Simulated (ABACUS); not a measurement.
# Cr (P-1) in ABACUS: settings compared, part 2 of 2

ABACUS 3.10.1.

## 5. Single point, WC, collinear spin, ferromagnetic start

File run_abacus.py:

```python
"""ABACUS run from a structure file: ASE reads it, the script writes STRU, KPT and INPUT."""
import re
import subprocess
from ase.io import read
from ase.units import Bohr

atoms = read("POSCAR")
atoms = atoms[(-atoms.numbers).argsort(kind="stable")]  # ABACUS lists atoms element by element
pseudo = {'Cr': 'Cr_ONCV_PBE-1.2.upf'}
orbital = {}
magmoms = [3.0]
kmesh = [13, 13, 13]
params = {
    'suffix': 'Cr',
    'calculation': 'scf',
    'basis_type': 'pw',
    'pseudo_dir': './',
    'symmetry': 1,
    'dft_functional': 'wc',
    'ecutwfc': 95,
    'pseudo_rcut': 7,
    'nspin': 2,
    'nbands': 13,
    'ks_solver': 'dav',
    'smearing_method': 'fd',
    'smearing_sigma': 0.00367493,
    'scf_thr': 1e-08,
    'scf_nmax': 100,
    'mixing_type': 'broyden',
    'mixing_beta': 0.4,
    'cal_force': 1,
    'cal_stress': 1,
    'kpar': 4,
}

symbols = atoms.get_chemical_symbols()
elements = list(dict.fromkeys(symbols))
lines = ["ATOMIC_SPECIES"] + [f"{e} {atoms.get_masses()[symbols.index(e)]:.4f} {pseudo[e]}" for e in elements]
if orbital:
    lines += ["", "NUMERICAL_ORBITAL"] + [orbital[e] for e in elements]
lines += ["", "LATTICE_CONSTANT", f"{1 / Bohr:.10f}", "", "LATTICE_VECTORS"]
lines += [" ".join(f"{x:.10f}" for x in v) for v in atoms.cell]
lines += ["", "ATOMIC_POSITIONS", "Direct"]
for e in elements:
    lines += ["", e, "0.0", str(symbols.count(e))]
    for i, p in enumerate(atoms.get_scaled_positions(wrap=False)):
        if symbols[i] == e:
            mag = "" if magmoms is None else " mag " + " ".join(str(x) for x in (magmoms[i] if isinstance(magmoms[i], list) else [magmoms[i]]))
            lines.append(" ".join(f"{x:.10f}" for x in p) + " 1 1 1" + mag)
open("STRU", "w").write("\n".join(lines) + "\n")
open("KPT", "w").write("K_POINTS\n0\nGamma\n%d %d %d 0 0 0\n" % tuple(kmesh))
open("INPUT", "w").write("INPUT_PARAMETERS\n" + "".join(f"{k:<20s}{v}\n" for k, v in params.items()))

done = subprocess.run(['mpirun', '-np', '4', 'abacus'])
if done.returncode:
    raise SystemExit(done.returncode)
log = open("OUT.Cr/running_scf.log").read()
print("final energy (eV):", re.findall(r"FINAL_ETOT_IS (\S+)", log))
```

File POSCAR:

```
Cr
1.0
   -1.4943366600      1.5452007300      1.3932153400
    1.5696721600     -1.4509560800      1.3743061900
    1.4063430800      1.3629625000     -1.2989706900
Cr
1
Direct
    0.0000000000      0.0000000000      0.0000000000
```

Potentials or basis: SG15 ONCV 1.2 PBE, plane waves.

Started as:

```console
OMP_NUM_THREADS=1 python run_abacus.py > log
```

running log:

```text
ABACUS v3.10.1

               Atomic-orbital Based Ab-initio Computation at UStc

 ------------------------------------------------------------------------------------

 READING GENERAL INFORMATION
                           global_out_dir = OUT.Cr/
                           global_in_card = INPUT
                               pseudo_dir = ./
                              orbital_dir =
                                    DSIZE = 4
                                    GSIZE = 1

 READING UNITCELL INFORMATION
                                    ntype = 1
                  lattice constant (Bohr) = 1.88973
              lattice constant (Angstrom) = 1

 READING ATOM TYPE 1
                               atom label = Cr
                      L=0, number of zeta = 1
                      L=1, number of zeta = 1
                      L=2, number of zeta = 1
             number of atom for this type = 1
               magnetization of element 1 = 3

                        TOTAL ATOM NUMBER = 1
DIRECT COORDINATES
    atom                   x                   y                   z     mag                  vx                  vy                  vz
taud_Cr1            0.0000000000        0.0000000000        0.0000000000  3.0000        0.0000000000        0.0000000000        0.0000000000

                          Volume (Bohr^3) = 80.5972
                             Volume (A^3) = 11.9433

 Lattice vectors: (Cartesian coordinate: in unit of a_0)
             -1.49434             +1.5452            +1.39322
             +1.56967            -1.45096            +1.37431
             +1.40634            +1.36296            -1.29897
 Reciprocal vectors: (Cartesian coordinate: in unit of 2 pi/a_0)
         +0.000973068           +0.332547           +0.349983
            +0.327052         -0.00152715           +0.352483
            +0.347063           +0.355059          -0.0215386
 The esolver type has been set to : ksdft_pw

                PAO radial cut off (Bohr) = 7

 Read in pseudopotential file is Cr_ONCV_PBE-1.2.upf
                     pseudopotential type = NC
          exchange-correlation functional = PBE
                 nonlocal core correction = 0
                        valence electrons = 14
                                     lmax = 2
                           number of zeta = 0
[... 5 lines left out ...]
                           L of projector = 2
                           L of projector = 2
 XC functional updated to : wc
          exchange-correlation functional = WC
     initial pseudo atomic orbital number = 0
 The readin total magnetization is 3

 SETUP THE ELECTRONS NUMBER
            electron number of element Cr = 14
      total electron number of element Cr = 14
            AUTOSET number of electrons:  = 14
                           occupied bands = 7
                                   NBANDS = 13
                                   NLOCAL = 9

%%%%%%%%%%%%%%%%%%%%%%%%%%%%%%%%%%%%%%%%%%%%%%%%%%%%%%%%%%%%%%%%%%%%%%%%%%%%%%%%%%%%%%%%%%%%%%%%%%%%%%%%%%
 Warning: the number of valence electrons in pseudopotential > 6 for Cr: [Ar] 3d5 4s1
 Pseudopotentials with additional electrons can yield (more) accurate outcomes, but may be less efficient.
 If you're confident that your chosen pseudopotential is appropriate, you can safely ignore this warning.
%%%%%%%%%%%%%%%%%%%%%%%%%%%%%%%%%%%%%%%%%%%%%%%%%%%%%%%%%%%%%%%%%%%%%%%%%%%%%%%%%%%%%%%%%%%%%%%%%%%%%%%%%%

 SETUP THE PLANE WAVE BASIS
 energy cutoff for charge/potential (unit:Ry) = 380
            fft grid for charge/potential = [ 32, 30, 27 ]
                        fft grid division = [ 1, 1, 1 ]
        big fft grid for charge/potential = [ 32, 30, 27 ]
                                     nbxx = 25920
                                     nrxx = 25920

 SETUP PLANE WAVES FOR CHARGE/POTENTIAL
[... 85 lines left out ...]
                       right hand lattice = 1
                        ROTATION MATRICES = 2
                               nkstot_ibz = 1099
K-POINTS REDUCTION ACCORDING TO SYMMETRY
     IBZ    DIRECT_X    DIRECT_Y    DIRECT_Z  WEIGHT  ibz2bz
       1  0.00000000  0.00000000  0.00000000  0.0005       0
       2  0.07692308  0.00000000  0.00000000  0.0009       1
       3  0.15384615  0.00000000  0.00000000  0.0009       2
       4  0.23076923  0.00000000  0.00000000  0.0009       3
       5  0.30769231  0.00000000  0.00000000  0.0009       4
       6  0.38461538  0.00000000  0.00000000  0.0009       5
[... 22 lines left out ...]
      29  0.38461538 -0.15384615  0.00000000  0.0009      34
      30  0.30769231 -0.15384615  0.00000000  0.0009      35
[... 1069 further k points ...]

                               nkstot now = 1099
[... K-POINTS DIRECT COORDINATES: 1099 rows ...]

           k-point number in this process = 275
       minimum distributed K point number = 274
[... stars of the k points ...]
                             nks(nspin=2) = 550
                          nkstot(nspin=2) = 2198

[... K-POINTS CARTESIAN COORDINATES: 550 rows ...]

[... K-POINTS DIRECT COORDINATES: 550 rows ...]

 SETUP PLANE WAVES FOR WAVE FUNCTIONS
     energy cutoff for wavefunc (unit:Ry) = 95
              fft grid for wave functions = [ 32, 30, 27 ]
                    number of plane waves = 1879
                         number of sticks = 213

 PARALLEL PW FOR WAVE FUNCTIONS
     PROC   COLUMNS(POT)             PW
        1            213           1879
 --------------- sum -------------------
        1            213           1879

 SETUP NONLOCAL PSEUDOPOTENTIALS IN PLANE WAVE BASIS
 Cr non-local projectors:
 projector 1 L=0
 projector 2 L=0
 projector 3 L=1
 projector 4 L=1
 projector 5 L=2
 projector 6 L=2
      TOTAL NUMBER OF NONLOCAL PROJECTORS = 18

 Init Non-Local PseudoPotential table :
 Init Non-Local-Pseudopotential done.

                                     npwx = 1277

 -------------------------------------------
 SELF-CONSISTENT
 -------------------------------------------
                                 init_chg = atomic

 PW ALGORITHM --------------- ION=   1  ELEC=   1--------------------------------
          total magnetism (Bohr mag/cell) = 0.844628
       absolute magnetism (Bohr mag/cell) = 0.850824
                        nelec for spin up = 7.42231
                      nelec for spin down = 6.57769
[... 129 lines left out ...]
 Density error is 2.60861487275e-09
                          Error Threshold = 1.57347023102e-10
----------------------------------------------------------
     Energy           Rydberg                 eV
----------------------------------------------------------
 E_KohnSham     -166.8386388897      -2269.9561354644
 E_KS(sigma->0) -166.8384419127      -2269.9534554549
 E_Harris       -166.8383791074      -2269.9526009454
 E_band         -10.6761024644       -145.2558259473
 E_one_elec     -48.9446910608       -665.9266852765
 E_Hartree      31.1894776423        424.3546135794
 E_xc           -18.1929287296       -247.5274940306
 E_Ewald        -130.8901027876      -1780.8512097177
 E_entropy(-TS) -0.0003939540        -0.0053600190
 E_descf        0.0000000000         0.0000000000
 E_exx          0.0000000000         0.0000000000
 E_Fermi        1.4266228926         19.4102002368
----------------------------------------------------------

 charge density convergence is achieved
 final etot is -2269.9561355 eV
 EFERMI = 19.410200237 eV

 STATE ENERGY(eV) AND OCCUPATIONS    NSPIN == 2
SPIN UP :
 1/275 kpoint (Cartesian) = 0.0000 0.0000 0.0000 (1269 pws)
       1       -52.6863    0.000455166
       2       -23.2551    0.000455166
       3       -23.2137    0.000455166
       4       -23.0097    0.000455166
       5        11.1496    0.000455166
       6        17.8025    0.000455166
       7        18.6572    0.000455166
       8        18.9751    0.000455091
       9        20.3589    2.61657e-12
      10        20.8637    1.07981e-16
      11        39.7736        0.00000
      12        41.8508        0.00000
      13        42.7824        0.00000
[... 61 lines left out ...]
 6/275 kpoint (Cartesian) = 0.00037426 0.12790 0.13461 (1255 pws)
       1       -52.5504    0.000910332
       2       -23.8918    0.000910332
       3       -23.4163    0.000910332
       4       -23.0677    0.000910332
       5        14.6963    0.000910332
       6        16.6960    0.000910332
       7        18.6513    0.000910332
       8        20.8889    1.30316e-16
       9        21.1524    6.70805e-19
      10        21.6635    2.43735e-23
      11        30.4092        0.00000
      12        36.2059        0.00000
      13        41.0825        0.00000

[... levels at 544 further k points ...]

------------------------------------------------------------------------------------------
 TOTAL-FORCE (eV/Angstrom)
------------------------------------------------------------------------------------------
                       Cr1         0.0000000000         0.0000000000         0.0000000000
------------------------------------------------------------------------------------------

----------------------------------------------------------------
 TOTAL-STRESS (KBAR)
----------------------------------------------------------------
      -453.2752010647        67.5960042505       -54.2334223282
        67.5960042505      -391.5465016604       -61.7028834048
       -54.2334223282       -61.7028834048      -223.6930909707
----------------------------------------------------------------
 TOTAL-PRESSURE: -356.171598 KBAR

 --------------------------------------------
 !FINAL_ETOT_IS -2269.9561354644479252 eV
 --------------------------------------------
```

It took 67 s on 4 MPI ranks of Intel Xeon 6975P-C (Granite Rapids), shared host; peak memory 0.88 GiB.

What came out:

| Property | Result |
| --- | --- |
| Free energy | -2269.9561 eV |
| Pressure | -35.6 GPa |
| Band gap on the k mesh | none (metal or under the smearing width) |
| Net moment | 0.00 μB per cell |
| Absolute moment | 0.00 μB per cell |

Stress tensor (GPa, compression positive):
```
-45.33   6.76  -5.42
  6.76 -39.15  -6.17
 -5.42  -6.17 -22.37
```

Caveat: the starting moments collapsed, and a magnetic state may lie lower; the pressure on the cell as given is tens of GPa; the potentials were made for another functional, which shifts forces and pressure.
